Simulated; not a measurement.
Debugging an equation of state with a fit of C, space group P6_3/mmc (the Python package of the program (0.2.0)).

The script, `run_eos.py`:
```python
import dft
from ase.eos import EquationOfState
from ase.units import GPa
import numpy as np

vectors0 = np.array([
    [2.5221, 0.0, 0.0],
    [-1.26105, 2.1842, 0.0],
    [0.0, 0.0, 4.1186],
])
sites = [
    ("C", [1 / 3, 2 / 3, 0.0625]),
    ("C", [2 / 3, 1 / 3, 0.5625]),
    ("C", [1 / 3, 2 / 3, 0.4375]),
    ("C", [2 / 3, 1 / 3, 0.9375]),
]


def build(cell):
    crystal = dft.Crystal(lattice=dft.Lattice.of(cell))
    for symbol, position in sites:
        crystal = crystal.atom(symbol, position)
    return crystal


def main() -> None:
    volumes, energies = [], []
    for scale in np.linspace(0.88, 1.12, 7):
        cell = vectors0 * scale ** (1 / 3)
        calc = build(cell).calculation()
        calc = calc.functional(dft.Functional.PBESOL)
        calc = calc.basis(-41 * dft.Ry)
        calc = calc.scf(tolerance=1e-09)
        calc = calc.occupations("methfessel_paxton")
        calc = calc.kpoints(10, 10, 6)
        report = calc.run(threads=1, backend="cpu").report
        volumes.append(abs(np.linalg.det(cell)) / len(sites))
        energies.append(report["free_energy_ev"] / len(sites))
        print(f"V = {volumes[-1]:8.4f} A^3/atom  F = {energies[-1]:.5f} eV/atom")

    eos = EquationOfState(volumes, energies, eos="vinet")
    v0, e0, bulk = eos.fit()
    print(f"V0 = {v0:.4f} A^3/atom, E0 = {e0:.5f} eV/atom, B = {bulk / GPa:.1f} GPa")


if __name__ == "__main__":
    main()
```

Output of `python run_eos.py`:
```text
Traceback (most recent call last):
  File "run_eos.py", line 47, in <module>
    main()
    ~~~~^^
  File "run_eos.py", line 36, in main
    report = calc.run(threads=1, backend="cpu").report
             ~~~~~~~~^^^^^^^^^^^^^^^^^^^^^^^^^^
  ...
dft.RefusalError: invalid value for `basis.ecutwfc`: must be finite and > 0; got -557.833418042754 eV
```
(Library frames cut from the traceback.)

Find the fault and give the corrected script.

The fault: the cutoff is negative. The correction:

```diff
--- before
+++ after
@@ -31,3 +31,3 @@
         calc = calc.functional(dft.Functional.PBESOL)
-        calc = calc.basis(-41 * dft.Ry)
+        calc = calc.basis(41 * dft.Ry)
         calc = calc.scf(tolerance=1e-09)
```

The mended script runs so:

```console
$ python run_eos.py
DeckWarning: crystal.lattice, of which some number shows no typed digit to judge by, misses the space group found at crystal.symmetry.tolerance 1.0e-5 by more than rounding, which is why this is a warning: the operation that it misses by the most changes a squared length by the fraction 2.12e-6, and from 1e-6 on that [...]
V =   4.9915 A^3/atom  F = -246.51927 eV/atom
V =   5.2183 A^3/atom  F = -246.59424 eV/atom
V =   5.4452 A^3/atom  F = -246.63283 eV/atom
V =   5.6721 A^3/atom  F = -246.64131 eV/atom
V =   5.8990 A^3/atom  F = -246.62487 eV/atom
V =   6.1259 A^3/atom  F = -246.58778 eV/atom
V =   6.3528 A^3/atom  F = -246.53362 eV/atom
V0 = 5.6294 A^3/atom, E0 = -246.64176 eV/atom, B = 451.3 GPa
```
(Warnings from the package without file and line, shortened, repeats left out.)

Reading the output:
- Absolute energies stand on the zero of these potentials, so only differences at equal settings mean something.
- Shape and fractional positions are held along the curve, so the bulk modulus is an upper value where they are free to relax.
- The whole script took 13 s on 1 thread of Arm Neoverse N1, on a shared host, peak memory 0.35 GiB.
